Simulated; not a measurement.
## NbRu3 under changes of volume

One of the cells (15.028 Å³/atom); the others are scaled copies at fixed shape and fractional positions:

```
Ru Nb
1.0
     2.77506    0.00000    0.00000
    -1.38753    2.40327    0.00000
     0.00000    0.00000    9.01327
Ru Nb
3 1
Direct
  0.33333 0.66667 0.23509
  0.33333 0.66667 0.76491
  0.00000 0.00000 0.00000
  0.00000 0.00000 0.50000
```

The cell comes from a database or a generator and needn't be the stable form of this composition.

```yaml
Program: an electronic-structure code
Functional: LDA
Potentials_or_basis: all-electron LAPW, scalar-relativistic
Cutoff: 259 eV (chosen from the basis error)
Basis_error_allowed: 0.002 eV/atom
k_mesh: 11 × 11 × 3
Occupations: fermi-dirac, width 0.05 eV
Spin: no spin polarisation
```

| volume (Å³/atom) | energy over the lowest point (meV/atom) | pressure (GPa) | largest force (eV/Å) |
| --- | --- | --- | --- |
| 14.126 | 0.00 | -1.1 | 0.115 |
| 14.427 | ? | ? | ? |
| 14.727 | 26.82 | -12.6 | 0.279 |
| 15.028 | 55.09 | -17.3 | 0.348 |
| 15.328 | 91.81 | -21.6 | 0.409 |
| 15.629 | 135.97 | -25.3 | 0.462 |
| 15.930 | 186.71 | -28.6 | 0.509 |

**Question.** What does the run at 14.427 Å³/atom give?

**Answer.** Energy over the lowest point 8.05 meV/atom; pressure -7.2 GPa; largest force 0.201 eV/Å.

Worked out: A Birch-Murnaghan fit of order 3 (a polynomial in V^(-2/3)) to the other rows has its minimum at 14.07 Å³/atom, just outside them, with B0 = V·E''(V) = 311 GPa and B' = 4.8 at fixed shape and positions, which overstates the stiffness. It gives 8.03 meV/atom at 14.427 Å³/atom, against the run's 8.05, and -dE/dV = -7.3 GPa, against -7.2.

Energies are extrapolated to zero smearing.

Time and hardware: 7 timed runs behind this (LDA single point; inputs of 4 atoms) needed 41 to 43 s of wall time each (median 41 s), on 2 threads of Arm Neoverse V1. Launch command: `dft run input.yaml --threads 2 --pin off --max-ram 8192MiB --backend cpu --events-out ev --progress --plain --runs-dir out`. The hosts were shared with other jobs. The program was a development build.
